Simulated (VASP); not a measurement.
## GaAs: relaxation of cell and atoms with PBE

GaAs:

```
CELL_PARAMETERS angstrom
3.99359 0.00000 0.00000
-1.99680 3.45855 0.00000
0.00000 0.00000 6.58611
ATOMIC_POSITIONS crystal
As 0.66667 0.33333 0.87402
As 0.33333 0.66667 0.37402
Ga 0.66667 0.33333 0.49998
Ga 0.33333 0.66667 0.99998
```

Measurements of this composition are mostly on another form, of space group No. 216.

```json
{"Program": "VASP 6.6.1", "Task": "relaxation of cell and atoms", "Functional": "PBE", "Potentials or basis": "VASP PAW PBE potentials, release 64 (As, Ga_h)", "Cutoff": "980 eV", "k mesh": "8 × 8 × 4", "Occupations": "fermi-dirac, width 0.05 eV", "Spin": "no spin polarisation", "Further INCAR settings": "ALGO = Normal; EDIFF = 1e-07; IBRION = 2; EDIFFG = -0.02; NSW = 40; ISIF = 3"}
```

```json
{
 "Relaxed volume": "23.75 Å³/atom",
 "Relaxed cell": "a = 4.053 Å, b = 4.053 Å, c = 6.680 Å, α = 90.00°, β = 90.00°, γ = 120.00°",
 "Space group after relaxing (to 0.05 Å)": "P6_3mc (No. 186)",
 "Energy gained by relaxing": "8.8 meV/atom",
 "Ionic steps": "3",
 "Pressure after relaxing": "0.0 GPa",
 "Largest force after relaxing": "0.011 eV/Å",
 "Band gap on the k mesh": "0.16 eV, direct"
}
```

Forces in eV/Å, atoms in the order of the input:
```
As   0.000  0.000  0.011
As   0.000  0.000  0.011
Ga   0.000  0.000 -0.011
Ga   0.000  0.000 -0.011
```

The path:
| step | energy change (eV) | largest force (eV/Å) | pressure (GPa) | volume (Å³) |
| --- | --- | --- | --- | --- |
| 1 | 0.0000 | 0.0153 | 2.92 | 90.97 |
| 2 | -0.0307 | 0.0173 | -0.88 | 96.54 |
| 3 | -0.0351 | 0.0105 | 0.00 | 95.00 |

Final structure:
```
CELL_PARAMETERS angstrom
4.05257 0.00000 0.00000
-2.02629 3.50963 0.00000
0.00000 0.00000 6.67956
ATOMIC_POSITIONS crystal
As 0.66667 0.33333 0.87393
As 0.33333 0.66667 0.37393
Ga 0.66667 0.33333 0.50007
Ga 0.33333 0.66667 0.00007
```

Levels at points of the mesh, in eV from the valence-band top:
| k point | band 15 | band 16 | band 17 | band 18 | band 19 | band 20 | band 21 | band 22 |
| --- | --- | --- | --- | --- | --- | --- | --- | --- |
| (0.00, 0.00, 0.00) | -1.18 | -0.18 | 0.00 | 0.00 | 0.16 | 0.61 | 3.48 | 3.48 |
| (0.50, 0.00, 0.00) | -3.90 | -2.57 | -2.27 | -1.15 | 1.36 | 2.16 | 3.78 | 4.53 |
| (0.00, 0.00, 0.50) | -0.67 | -0.67 | -0.67 | -0.67 | 1.30 | 1.30 | 4.27 | 4.27 |
| (0.50, 0.00, 0.50) | -2.10 | -2.10 | -1.98 | -1.98 | 1.25 | 1.25 | 2.95 | 2.95 |

Run time: 12 min on 1 thread of AMD EPYC 7R43 64-Core Processor (Zen 3), on a shared host, peak memory 0.42 GiB.

A hybrid or GW would open this gap; PBE tends to underestimate it.
